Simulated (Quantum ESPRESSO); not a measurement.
Crystal: V.

```xyz
2
Lattice="2.6043 0.0000 0.0000 -1.3021 2.2554 0.0000 0.0000 0.0000 4.7233" Properties=species:S:1:pos:R:3 pbc="T T T"
V     0.0000    1.5036    1.1808
V     1.3021    0.7518    3.5425
```

This isn't the form of V at room conditions, which is bcc.

Base run:

* Program: Quantum ESPRESSO 7.5
* Functional: PBEsol
* Potentials or basis: GBRV 1.5 PBEsol
* Cutoff: 612 eV
* Density cutoff: 4898 eV
* k mesh: 12 × 12 × 6
* Occupations: fermi-dirac, width 0.05 eV
* Spin: collinear spin, antiferromagnetic start
* Starting moments: [2.0, -2.0] μB
* Hubbard terms: V d U = 6 eV

Its results: band gap on the k mesh none (metal or under the smearing width); pressure 47.7 GPa; net moment 0.00 μB per cell; site moments V +3.06, -3.06 μB.

Q: The run is repeated on the same cell with these changes: hubbard terms from V d U = 6 eV to V d U = 4 eV. What comes out?

A: Band gap on the k mesh none (metal or under the smearing width); pressure 40.1 GPa; net moment 0.00 μB per cell; site moments V +2.82, -2.82 μB.

Caveats: the pressure on the cell as given is tens of GPa; the U is typed as a test and isn't derived for this compound.

Cost: of two timed runs behind this (PBEsol+U single point; inputs of 2 atoms), the shorter took 24 s of wall time and the longer 25 s, on 2 MPI ranks of Intel Xeon 6975P-C (Granite Rapids). Launch command: `OMP_NUM_THREADS=1 mpirun -n 2 pw.x -nk 2 -in pw.in > pw.out`. The hosts were shared with other jobs, which can slow a run.
